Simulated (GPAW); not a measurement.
# TiW (Cmmm) in GPAW: a series of runs, part 2 of 2

GPAW 26.7.0.

### Step 4. Relaxation of cell and atoms, PBEsol+D3(BJ)

File run.py:

```python
from ase import Atoms
from ase.calculators.mixing import SumCalculator
from ase.filters import FrechetCellFilter
from ase.io import write
from ase.optimize import BFGS
from dftd3.ase import DFTD3
from gpaw import GPAW, PW, setup_paths

setup_paths.insert(0, '.')

atoms = Atoms(['W', 'Ti'],
              cell=[[1.59372522, -2.2546343387, 0.0],
                    [1.59372522, 2.2546343387, 0.0],
                    [0.0, 0.0, 4.4681168022]],
              scaled_positions=[[0.5, 0.5, 0.5],
                                [0.0, 0.0, 0.0]],
              pbc=True)

calc = GPAW(mode=PW(600),
            xc='PBEsol',
            kpts={'size': (7, 7, 5), 'gamma': True},
            occupations={'name': 'fermi-dirac', 'width': 0.05},
            nbands=26,
            convergence={'density': 1e-05, 'forces': 0.0001},
            maxiter=150,
            txt='gpaw.txt')
atoms.calc = SumCalculator([calc, DFTD3(method='pbesol', damping='d3bj')])
opt = BFGS(FrechetCellFilter(atoms), trajectory='relax.traj', logfile='-')
done = opt.run(fmax=0.02, steps=60)
calc.write('gs.gpw')
write('result.traj', atoms)
print('Converged:', done)
print('Cell:', atoms.cell.cellpar().round(4))
print('Volume:', round(atoms.get_volume(), 4))
print(atoms.get_scaled_positions().round(5))
```

Potentials or basis: PAW data sets generated in the run's folder for this functional, pw.

Run with:

```bash
$ gpaw-setup -f PBEsol Ti W
$ OMP_NUM_THREADS=1 python run.py
```

gpaw.txt:

```text
__  _  _
 | _ |_)|_||  |
 |__||  | ||/\| - 26.7.0

Input parameters:
  mode=PW(ecut=600.0),
  convergence={'density': 1e-05, 'forces': 0.0001},
  kpts=MonkhorstPack(size=(7, 7, 5), gamma=True),
  maxiter=150,
  nbands=26,
  occupations=Occupations(name='fermi-dirac', width=0.05),
  xc=XC(name='PBEsol')

Diagonalizing LCAO Hamiltonian
Converting LCAO to pw mode

           W

       Ti

Atoms  # Å, Bohr magnetons
|   | symbol |        x |        y |        z |    initial magnetic moments |
|---|--------|----------|----------|----------|-----------------------------|
| 0 |      W | 1.593725 | 0.000000 | 2.234058 | ( 0.0000,  0.0000,  0.0000) |
| 1 |     Ti | 0.000000 | 0.000000 | 0.000000 | ( 0.0000,  0.0000,  0.0000) |

Unit cell  # Å
| periodic |        x |         y |        z |  lengths |     angles |
|----------|----------|-----------|----------|----------|------------|
|      yes | 1.593725 | -2.254634 | 0.000000 | 2.761039 |  90.000000 |
|      yes | 1.593725 |  2.254634 | 0.000000 | 2.761039 |  90.000000 |
|      yes | 0.000000 |  0.000000 | 4.468117 | 4.468117 | 109.489588 |

Number of symmetries: 8
Symmetry operations  # r_c * U_cc + t_c -> r_c
|   | kind |            matrix            |
|---|------|------------------------------|
| 0 |  E   |  1, 0, 0,  0, 1, 0,  0, 0, 1 |
| 1 |  σ   |  1, 0, 0,  0, 1, 0,  0, 0,-1 |
| 2 |  σ   |  0, 1, 0,  1, 0, 0,  0, 0, 1 |
| 3 |  C2  |  0, 1, 0,  1, 0, 0,  0, 0,-1 |
| 4 |  σ   |  0,-1, 0, -1, 0, 0,  0, 0, 1 |
| 5 |  C2  |  0,-1, 0, -1, 0, 0,  0, 0,-1 |
| 6 |  C2  | -1, 0, 0,  0,-1, 0,  0, 0, 1 |
| 7 |  i   | -1, 0, 0,  0,-1, 0,  0, 0,-1 |
[... 194 lines left out ...]
No gap
No difference between direct/indirect transitions

Stress tensor  # eV/Ang^3
|        x |        y |        z |
|----------|----------|----------|
| 0.036460 | 0.000000 | 0.000000 |
| 0.000000 | 0.033643 | 0.000000 |
| 0.000000 | 0.000000 | 0.028510 |

Forces  # eV/Ang
|       x |       y |       z |
|---------|---------|---------|
| 0.00000 | 0.00000 | 0.00000 |  # W    0
| 0.00000 | 0.00000 | 0.00000 |  # Ti   1

Interpolating wave functions to new cell

           W

       Ti

Atoms  # Å, Bohr magnetons
|   | symbol |        x |         y |        z |    initial magnetic moments |
|---|--------|----------|-----------|----------|-----------------------------|
| 0 |      W | 1.579260 |  0.000000 | 2.215802 | ( 0.0000,  0.0000,  0.0000) |
| 1 |     Ti | 0.000000 | -0.000000 | 0.000000 | ( 0.0000,  0.0000,  0.0000) |

Unit cell  # Å
| periodic |         x |         y |         z |  lengths |     angles |
|----------|-----------|-----------|-----------|----------|------------|
|      yes |  1.579260 | -2.234891 | -0.000000 | 2.736567 |  90.000000 |
|      yes |  1.579260 |  2.234891 | -0.000000 | 2.736567 |  90.000000 |
|      yes | -0.000000 |  0.000000 |  4.431604 | 4.431604 | 109.506990 |
[... 205 lines left out ...]
No gap
No difference between direct/indirect transitions

Stress tensor  # eV/Ang^3
|        x |         y |         z |
|----------|-----------|-----------|
| 0.004962 |  0.000000 |  0.000000 |
| 0.000000 | -0.001539 |  0.000000 |
| 0.000000 |  0.000000 | -0.002525 |

Forces  # eV/Ang
|        x |       y |       z |
|----------|---------|---------|
| -0.00000 | 0.00000 | 0.00000 |  # W    0
|  0.00000 | 0.00000 | 0.00000 |  # Ti   1
[... 5 lines left out ...]
       Ti

Atoms  # Å, Bohr magnetons
|   | symbol |         x |         y |         z |    initial magnetic moments |
|---|--------|-----------|-----------|-----------|-----------------------------|
| 0 |      W |  1.557901 | -0.000000 |  2.190264 | ( 0.0000,  0.0000,  0.0000) |
| 1 |     Ti | -0.000000 | -0.000000 | -0.000000 | ( 0.0000,  0.0000,  0.0000) |

Unit cell  # Å
| periodic |         x |         y |         z |  lengths |     angles |
|----------|-----------|-----------|-----------|----------|------------|
|      yes |  1.557901 | -2.208538 |  0.000000 | 2.702720 |  90.000000 |
|      yes |  1.557901 |  2.208538 | -0.000000 | 2.702720 |  90.000000 |
|      yes | -0.000000 | -0.000000 |  4.380527 | 4.380527 | 109.601792 |
[... 148 lines left out ...]
SCF iterations
|iter     | |      energy | eigst |  dens |force |
|---------|-|-------------|-------|-------|------|
|iter:   1| |  -19.655112 | -0.97 |       |      |
|iter:   2| |  -19.641634 | -3.70 | -1.74 |      |
|iter:   3| |  -19.613772 | -2.49 | -1.78 |      |
|iter:   4| |  -19.624105 | -3.19 | -1.90 |      |
|iter:   5| |  -19.592797 | -3.78 | -1.84 |      |
|iter:   6| |  -19.593546 | -5.47 | -2.83 |      |
|iter:   7| |  -19.594046c| -5.46 | -3.04 |      |
|iter:   8| |  -19.594046c| -7.71c| -4.10 |      |
|iter:   9| |  -19.594047c| -8.44c| -4.47 |      |
|iter:  10| |  -19.594047c| -8.58c| -5.24c|      |
|iter:  11| |  -19.594047c| -9.28c| -5.86c| -infc|

Converged in 11 steps
Energy contributions relative to reference atoms: (reference = -461840.518822)

Energy contributions:
  Kinetic:          17.956165
  Coulomb:         -17.139458
  Zero:             -0.028097
  External:          0.000000
  Xc:              -20.369053
  Entropy:          -0.027207
  Spinorbit:         0.000000
  ----------------------------
  Free energy:     -19.607650
  Extrapolated:    -19.594047
[... 506 lines left out ...]
Stress tensor  # eV/Ang^3
|         x |         y |         z |
|-----------|-----------|-----------|
| -0.041596 |  0.000000 |  0.000000 |
|  0.000000 | -0.049168 |  0.000000 |
|  0.000000 |  0.000000 | -0.046122 |

Forces  # eV/Ang
|        x |        y |       z |
|----------|----------|---------|
| -0.00000 | -0.00000 | 0.00000 |  # W    0
| -0.00000 |  0.00000 | 0.00000 |  # Ti   1

Interpolating wave functions to new cell

           W
[... 696 lines left out ...]
Stress tensor  # eV/Ang^3
|         x |         y |         z |
|-----------|-----------|-----------|
| -0.048663 |  0.000000 |  0.000000 |
|  0.000000 | -0.048934 |  0.000000 |
|  0.000000 |  0.000000 | -0.049498 |

Forces  # eV/Ang
|       x |        y |       z |
|---------|----------|---------|
| 0.00000 |  0.00000 | 0.00000 |  # W    0
| 0.00000 | -0.00000 | 0.00000 |  # Ti   1

# Writing to gs.gpw (mode='')
```

What came out:

```yaml
Free_energy: -21.0772 eV
Relaxed_volume: 15.07 Å³/atom
Relaxed_cell: a = 2.715 Å, b = 2.715 Å, c = 4.382 Å, α = 90.00°, β = 90.00°, γ = 111.09°
Space_group_after_relaxing_to_0.05_Å: Cmmm (No. 65)
Energy_gained_by_relaxing: 36.9 meV/atom
Ionic_steps: 8
Pressure_after_relaxing: 0.0 GPa
Band_gap_on_the_k_mesh: none (metal or under the smearing width)
Dispersion_energy_per_atom: -0.734 eV
```

Step by step:
| step | energy change (eV) | largest force (eV/Å) | pressure (GPa) | volume (Å³) |
| --- | --- | --- | --- | --- |
| 1 | 0.0000 | 0.0000 | -12.16 | 32.11 |
| 2 | -0.0485 | 0.0000 | -7.31 | 31.28 |
| 3 | -0.0711 | 0.0000 | 0.42 | 30.14 |
| 4 | -0.0716 | 0.0000 | 0.03 | 30.19 |
| 5 | -0.0723 | 0.0000 | -0.46 | 30.25 |
| 6 | -0.0728 | 0.0000 | -0.51 | 30.23 |
| 7 | -0.0733 | 0.0000 | -0.19 | 30.18 |
| 8 | -0.0738 | 0.0000 | 0.03 | 30.14 |

Final structure:
```yaml
crystal:
  lattice:
    - [1.53605, -2.23865, 0.00000]
    - [1.53605, 2.23865, 0.00000]
    - [0.00000, 0.00000, 4.38238]
  atoms:
    - { symbol: W, position: [0.50000, 0.50000, 0.50000] }
    - { symbol: Ti, position: [0.00000, 0.00000, 0.00000] }
```

Caveat: the real-space grid changes only in steps as the cell moves; pairwise dispersion overbinds metals, which lowers pressure and volume. The run has no spin-orbit coupling, so splittings on W are missing.

### Step 5. Relaxation of cell and atoms, PBEsol+D3(BJ)+ATM

Edit run.py of step 4 so:

```diff
@@ -26,3 +26,3 @@
             txt='gpaw.txt')
-atoms.calc = SumCalculator([calc, DFTD3(method='pbesol', damping='d3bj')])
+atoms.calc = SumCalculator([calc, DFTD3(damping='d3bj', params_tweaks=dict(method='pbesol', atm=True))])
 opt = BFGS(FrechetCellFilter(atoms), trajectory='relax.traj', logfile='-')
```

Run with:

```bash
$ gpaw-setup -f PBEsol Ti W
$ OMP_NUM_THREADS=1 python run.py
```

Results (log left out):

* Free energy: -20.9316 eV
* Relaxed volume: 15.18 Å³/atom
* Relaxed cell: a = 2.719 Å, b = 2.719 Å, c = 4.396 Å, α = 90.00°, β = 90.00°, γ = 110.89°
* Space group after relaxing (to 0.05 Å): Cmmm (No. 65)
* Energy gained by relaxing: 28.7 meV/atom
* Ionic steps: 8
* Pressure after relaxing: 0.0 GPa
* Band gap on the k mesh: none (metal or under the smearing width)
* Dispersion energy per atom: -0.656 eV

The path:
```
step  energy change (eV)  largest force (eV/Å)  pressure (GPa)  volume (Å³)
   1              0.0000                0.0000          -10.89        32.11
   2             -0.0384                0.0000           -6.47        31.37
   3             -0.0557                0.0000            0.33        30.36
   4             -0.0559                0.0000            0.03        30.40
   5             -0.0565                0.0000           -0.42        30.45
   6             -0.0569                0.0000           -0.42        30.44
   7             -0.0572                0.0000           -0.14        30.39
   8             -0.0574                0.0000            0.02        30.36
```

Final structure:
```xyz
2
Lattice="1.5421 -2.2390 0.0000 1.5421 2.2390 0.0000 0.0000 0.0000 4.3961" Properties=species:S:1:pos:R:3 pbc="T T T"
W     1.5421    0.0000    2.1981
Ti    0.0000    0.0000    0.0000
```

Levels at points of the mesh, in eV from the Fermi level:
| k point | band 9 | band 10 | band 11 | band 12 | band 13 | band 14 | band 15 | band 16 | band 17 | band 18 |
| --- | --- | --- | --- | --- | --- | --- | --- | --- | --- | --- |
| (0.00, 0.00, 0.00) | -7.80 | -4.26 | -1.96 | 0.33 | 0.37 | 0.85 | 1.72 | 2.91 | 3.06 | 3.29 |

Caveat: the real-space grid changes only in steps as the cell moves; pairwise dispersion overbinds metals, which lowers pressure and volume. Spin-orbit coupling is left out, which matters for the levels of W.

### Step 6. Relaxation of cell and atoms, PBEsol+D4

Edit run.py of step 5 so:

```diff
@@ -5,3 +5,3 @@
 from ase.optimize import BFGS
-from dftd3.ase import DFTD3
+from dftd4.ase import DFTD4
 from gpaw import GPAW, PW, setup_paths
@@ -26,3 +26,3 @@
             txt='gpaw.txt')
-atoms.calc = SumCalculator([calc, DFTD3(damping='d3bj', params_tweaks=dict(method='pbesol', atm=True))])
+atoms.calc = SumCalculator([calc, DFTD4(method='pbesol')])
 opt = BFGS(FrechetCellFilter(atoms), trajectory='relax.traj', logfile='-')
```

Potentials or basis: PAW data sets generated in the run's folder for this functional, pw.

Run with:

```bash
$ gpaw-setup -f PBEsol Ti W
$ OMP_NUM_THREADS=1 python run.py
```

Results (log left out):

```yaml
Free_energy: -20.1691 eV
Relaxed_volume: 15.44 Å³/atom
Relaxed_cell: a = 2.728 Å, b = 2.728 Å, c = 4.424 Å, α = 90.00°, β = 90.00°, γ = 110.35°
Space_group_after_relaxing_to_0.05_Å: Cmmm (No. 65)
Energy_gained_by_relaxing: 13.5 meV/atom
Ionic_steps: 7
Pressure_after_relaxing: 0.0 GPa
Band_gap_on_the_k_mesh: none (metal or under the smearing width)
Dispersion_energy_per_atom: -0.267 eV
```

The path:
| step | energy change (eV) | largest force (eV/Å) | pressure (GPa) | volume (Å³) |
| --- | --- | --- | --- | --- |
| 1 | 0.0000 | 0.0000 | -7.68 | 32.11 |
| 2 | -0.0187 | 0.0000 | -4.52 | 31.59 |
| 3 | -0.0267 | 0.0000 | 0.17 | 30.87 |
| 4 | -0.0268 | 0.0000 | 0.04 | 30.89 |
| 5 | -0.0271 | 0.0000 | -0.28 | 30.93 |
| 6 | -0.0270 | 0.0000 | -0.19 | 30.90 |
| 7 | -0.0270 | 0.0000 | -0.03 | 30.88 |

Final structure:
```cif
data_structure
_symmetry_space_group_name_H-M 'P 1'
_symmetry_Int_Tables_number 1
_cell_length_a 2.7285
_cell_length_b 2.7285
_cell_length_c 4.4237
_cell_angle_alpha 90.000
_cell_angle_beta 90.000
_cell_angle_gamma 110.353
_cell_volume 30.88
loop_
_atom_site_label
_atom_site_type_symbol
_atom_site_fract_x
_atom_site_fract_y
_atom_site_fract_z
_atom_site_occupancy
W1 W 0.50000 0.50000 0.50000 1
Ti1 Ti 0.00000 0.00000 0.00000 1
```

Levels at points of the mesh, in eV from the Fermi level:
```csv
k point,band 11,band 12,band 13,band 14,band 15,band 16
"(0.00, 0.00, 0.00)",-1.99,0.39,0.40,0.78,1.63,2.94
```

Caveat: the real-space grid changes only in steps as the cell moves; pairwise dispersion overbinds metals, which lowers pressure and volume. The run has no spin-orbit coupling, so splittings on W are missing.

### Step 7. Summary

```csv
level,gap on the mesh (eV),pressure (GPa),relaxed volume (Å³/atom)
PBEsol,none,-0.1,15.64
PBEsol+D3,none,0.0,15.20
PBEsol+D3(BJ),none,0.0,15.07
PBEsol+D3(BJ)+ATM,none,0.0,15.18
PBEsol+D4,none,0.0,15.44
```

Alike in all rows: task relaxation of cell and atoms; potentials or basis PAW data sets generated in the run's folder for this functional, pw; no spin polarisation; cell relaxed; k mesh 7 × 7 × 5; cutoff (eV) 600; smearing fermi-dirac 0.05 eV.

Caveats: the real-space grid changes only in steps as the cell moves; pairwise dispersion overbinds metals, which lowers pressure and volume (some runs).

Total energies depend on the potentials used, so only differences within one code and one set of settings carry meaning.
